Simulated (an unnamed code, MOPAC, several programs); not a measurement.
Energy against volume for LaH3 (Fm-3m) from a database structure, at fixed shape and fractional coordinates, computed by several methods (PBE and r2SCAN, where shown, with plane waves in the unnamed code); the cell shown is that of r2SCAN. The symmetry is Fm-3m (No. 225, cubic); a = 5.573 Å in the conventional setting, 10.82 Å³ an atom. La has 14 H at 2.41–2.79 Å; H has 4 La at 2.41 Å; H has 6 La at 2.79 Å. Spin-unpolarised throughout; all numbers are computed. Energies count from each curve's lowest point; fits are third-order Birch-Murnaghan.

```yaml
crystal:
  lattice:
    - [-1.97009, 1.97009, 2.78702]
    - [1.97009, -1.97009, 2.78702]
    - [1.97009, 1.97009, -2.78702]
  atoms:
    - { symbol: La, position: [0.00000, 0.00000, 0.00000] }
    - { symbol: H, position: [0.75000, 0.25000, 0.50000] }
    - { symbol: H, position: [0.25000, 0.75000, 0.50000] }
    - { symbol: H, position: [0.50000, 0.50000, 0.00000] }
```

PM7 (MOPAC), on the shape of the cell shown, as a cluster of 128 atoms at the zone centre:
```tsv
V (Å³/atom)	E (meV/atom)
9.519	0.00
10.168	326.96
10.817	635.39
11.466	926.16
12.115	1204.74
```
The lowest point is an end point, so the minimum isn't bracketed.

light PBE (260 eV, its own mesh), on the shape of the cell shown:
```tsv
V (Å³/atom)	E (meV/atom)
9.952	20.45
10.384	5.05
10.817	0.00
11.250	5.00
11.682	13.19
12.115	27.99
```
The points scatter about a smooth fit, as a low cutoff and a light mesh can make them, so no fit is quoted.

Problem. PBE, on the shape of its own relaxed cell, gives

| V (Å³/atom) | E (meV/atom) |
| --- | --- |
| 10.146 | 10.51 |
| 10.470 | 2.50 |
| 10.794 | 0.00 |
| 11.118 | 2.28 |
| 11.442 | 8.69 |

What equilibrium volume and bulk modulus follow?

Solution. V₀ = 10.79 Å³ an atom and B₀ = 79 GPa.

Problem. r2SCAN, on the shape of its own relaxed cell, gives
```tsv
V (Å³/atom)	E (meV/atom)
10.168	10.80
10.493	2.56
10.817	0.00
11.142	2.38
11.466	9.03
```
What equilibrium volume and bulk modulus follow?

Solution. V₀ = 10.82 Å³ an atom and B₀ = 81 GPa.

Wall times, where recorded: PBE single point in the unnamed code (11 runs, 4 atoms), 0.39 to 1.2 s each on 2 threads; r2SCAN single point in the unnamed code (5 runs, 4 atoms), 2.6 to 3.3 s each on 2 threads. They ran on Arm Neoverse V1. The hosts were shared, so the times are rough. The unnamed code was a development build.
